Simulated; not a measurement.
**NaH2N — field gradients at the nuclei**

The cell is a computed structure from the Materials Project (it need not be an observed phase), taken as it stands.

Space group Fddd:1 (No. 70); a = 7.8110, b = 9.0005, c = 10.1430 Å.

```csv
site,Wyckoff,site symmetry,x,y,z
Na,16g,..2,0.2500,0.2500,0.3968
H,32h,1,0.5747,0.7157,0.6782
N,16e,2..,0.4913,0.2500,0.2500
```

One atom of each set is listed; the run and its k-mesh use a cell of 16 atoms with edges of 6.78, 6.40, 5.96 Å.

The numbers come from a DFT calculation (r2SCAN, plane waves and PAW, scalar-relativistic, 500 eV cutoff, Γ-centred 6×6×6 k-points, Fermi–Dirac smearing 0.02 eV).

Conventions: |V_zz| ≥ |V_yy| ≥ |V_xx|, η = (V_xx − V_yy)/V_zz, C_Q = eQV_zz/h. ν_Q = 3|C_Q|/[2I(2I − 1)].

²³Na: I = 3/2, Q = 104.0 mb; H-2: I = 1, Q = 2.858 mb; N-14: I = 1, Q = 20.44 mb. Nuclear quadrupole moments: year-2017 set (Pyykkö).

(1) Give the quadrupolar parameters of the distinct sites.

Results:

(1) 

```
site  atoms                                          first shell  C_Q (MHz)     η  ν_Q (MHz)
  Na      4                                   4 N at 2.40–2.48 Å      -2.65  0.50       1.32
   H      8                                        1 N at 1.03 Å      0.260  0.11      0.390
   N      4  2 H at 1.03 Å, angle 101°; also 4 Na at 2.40–2.48 Å      -3.67  0.83       5.51
```

At H V_zz points along its bond to N (within 2°).

Timing: the run behind this (16 atoms in its input) needed 66 s of wall time on one thread of Arm Neoverse V1. The command was `dft run input.yaml --threads 1 --pin off --max-ram 2560MiB --backend cpu --events-out ev --progress --plain --runs-dir out`. The host was shared with other jobs. The program was a development build.
